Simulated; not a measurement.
# RbYS2, a database entry at a rescaled volume

```
CELL_PARAMETERS angstrom
4.01052 0.00000 0.00000
-2.00526 3.47321 0.00000
-2.00526 1.15774 7.54515
ATOMIC_POSITIONS crystal
Y 0.50000 0.50000 0.50000
Rb 0.00000 0.00000 0.00000
S 0.23090 0.76910 0.69270
S 0.76910 0.23090 0.30730
```

Single point with PBEsol, no spin polarisation. Cutoff 420 eV, PAW datasets, 7×7×7 Γ-centred k mesh, fermi-dirac filling (width 0.1 eV).

(1) Is there a gap, and of what kind?

(2) Which atom feels the largest force, and which way?

(3) What does the stress say?

(4) Is it stable against the elements?

Origin: a database entry at a rescaled volume.

Results:

(1) The gap is 2.16 eV, indirect (the least direct gap found is 2.83 eV).

(2) The largest is on S3 (and as large on other atoms): 0.10 eV/Å, components (0.00, 0.00, 0.10). It makes 122° with the line to a nearest neighbour, Y1 at 2.73 Å.

(3) The pressure is 0.4 GPa (compression positive), so with the atoms held at these fractions the cell is close to zero pressure.

(4) -1.91 eV an atom against the elements' usual phases (free molecules for gases, crystals otherwise, with no correction for O₂ or N₂), so it is bound against them; other compounds may still compete. Relaxing would lower it.

Timing: the run behind this (4 atoms in its input) needed 24 s of wall time on one thread (processor not recorded). The program was a development build.
